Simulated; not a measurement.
**B2O3: do energies and stresses tell the same story?**

Method: DFT PBEsol, scalar-relativistic, plane waves, PAW.

Settings: cutoff 420 eV, Γ-centred mesh 6×6×6 on the computed 10-atom cell, Gaussian smearing of 0.02 eV; no spin polarisation.

Relaxed cell: Cmc2_1, a = 7.826 Å, b = 4.624 Å, c = 4.134 Å, α = 90.00°, β = 90.00°, γ = 90.00°, 10 atoms in the primitive cell. Whether it is the stable form of this composition wasn't checked.

Energies at zero smearing and pressures from the stress tensor, at volumes with shape and atoms relaxed:
```csv
V (Å³/atom),E − E(first) (meV/atom),P (GPa)
6.583,0.00,23.60
6.808,-28.00,16.57
7.032,-46.82,10.45
7.257,-57.54,4.99
7.481,-61.02,0.01
7.705,-57.74,-4.63
7.930,-48.21,-9.01
8.229,-26.24,-14.50
```

Q: Check P = −dE/dV between neighbouring volumes, and get the bulk modulus from the pressures alone.

A: With 1 eV/Å³ = 160.2 GPa:
| middle V (Å³/atom) | −ΔE/ΔV (GPa) | mean P (GPa) |
| --- | --- | --- |
| 6.696 | 19.991 | 20.083 |
| 6.920 | 13.435 | 13.509 |
| 7.144 | 7.653 | 7.719 |
| 7.369 | 2.483 | 2.498 |
| 7.593 | -2.344 | -2.314 |
| 7.818 | -6.804 | -6.823 |
| 8.079 | -11.764 | -11.756 |

The two differ by 0.09 GPa at most. The mean of two end pressures misses the average over a step by about ΔV² P″/12, up to 0.09 GPa here; with that taken off 0.04 GPa remains, from the finite cutoff, the mesh or the relaxation's tolerance. Around V = 7.481 Å³/atom, the two neighbours give B = −V ΔP/ΔV = 7.481 × 9.62 / 0.449 = 160.4 GPa, against B0 = 162.9 GPa from the Birch–Murnaghan fit of the energies.

Cost: 9 runs of about 19 core-minutes in all, on Intel Xeon Platinum 8259CL (Skylake/Cascade Lake) (shared hosts).